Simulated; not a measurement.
# HfH$_{2}$: strain energy, fitted

HfH$_{2}$, I4/mmm, a = 3.491 Å, c = 4.308 Å. The structure is a COD entry; whether it is the stable form wasn't checked. The program: PBE, PAW, 420 eV, Γ-centred 10×10×8 mesh on 6 atoms, Gaussian smearing 0.10 eV; no spin polarisation. Series: equal strain along all axes, cell held, atoms fixed by symmetry; x is the strain in per cent. y is the free energy over the unstrained cell, V0 = 8.752 Å³/atom.

| x (%) | y (meV/atom) |
| --- | --- |
| -3.0 | ? |
| -2.0 | 15.17 |
| -1.0 | 3.66 |
| 0.0 | 0.00 |
| 1.0 | 3.53 |
| 2.0 | 13.66 |
| 3.0 | 29.83 |

Q: Fit y = c2 x² + c3 x³ to the other rows, turn c2 into a modulus, and predict the missing energy.

A: Least squares on the rows shown. y = 3.6014 x² − 0.095383 x³. In eV per unit strain² c2 is 36.01; the stiffness is B for this strain (E = 9/2 B V0 ε², shape held): 2 × 36.01 × 160.2 / (9 × 8.752) = 146 GPa. At x = -3.0 the fit asked for gives 34.99 meV/atom. The run gave 35.24 meV/atom, so the fit is 0.25 meV/atom too low, 0.71 % of the span of the series, against an rms of 0.02 meV/atom on the fitted rows. The row lies outside the fitted range. With a term in x⁴ added, a fit to the same known rows predicts 34.92 meV/atom, further off still.

Spin–orbit coupling is left out, which can shift energies with elements as heavy as these.

Timing: 7 of the runs behind this (PBE single point; inputs of 6 atoms) needed 7.1 to 9.5 s of wall time each (median 8 s), on one thread (processor not recorded). The program was a development build.
